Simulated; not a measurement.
MnRh:

```
CELL_PARAMETERS angstrom
3.04400 0.00000 0.00000
0.00000 3.04400 0.00000
0.00000 0.00000 3.04400
ATOMIC_POSITIONS crystal
Rh 0.50000 0.50000 0.50000
Mn 0.00000 0.00000 0.00000
```

Program: an electronic-structure code. Alike in all runs: potentials or basis built-in PAW; cell as given; cutoff (eV) 420.

Question: Order these runs on this cell by their pressure, lowest first.
A. level revPBE+D3(BJ); spin non-collinear, program default start; k mesh 7 × 7 × 7; smearing methfessel-paxton 0.2 eV; points for each segment of the path 14
B. level PBEsol; spin collinear, ferromagnetic start; k mesh 9 × 9 × 9; smearing gaussian 0.05 eV
C. level RPBE+D4+U; spin collinear, random start; U Mn d U = 6 eV, Rh d U = 8 eV; k mesh 9 × 9 × 9; smearing methfessel-paxton 0.1 eV; points for each segment of the path 14; hubbard projectors ortho-atomic (the default); double counting fll (the default)

Answer: A (-26.4 GPa), B (-10.2 GPa), C (13.6 GPa).

Caveats: the PAW data sets come from PBE, with cores solved anew for the run's functional, which leaves a small shift of forces and pressure; pairwise dispersion overbinds metals, which lowers pressure and volume (some runs); the magnetic or orbital state may not be the lowest (some runs); the U is typed as a test and isn't derived for this compound (some runs); the starting moments weren't kept (some runs); so large a pressure means that the cell lies far from this level's equilibrium, or that cutoff or potentials fall short (some runs).

Runs at the PBE level aren't shown here.

Wall-clock times with 2 atoms in the input: PBEsol single point, 2.7 s; RPBE+D4+U band structure, 5.8 s; revPBE+D3(BJ) band structure, 6.6 s. They ran on 2 threads of Arm Neoverse V2. Launch command: `dft run input.yaml --threads 2 --pin off --max-ram 5632MiB --backend cpu --events-out ev --progress --plain --runs-dir out`. This isn't a like-for-like benchmark. The hosts were shared, so the times are rough. The program was a development build.
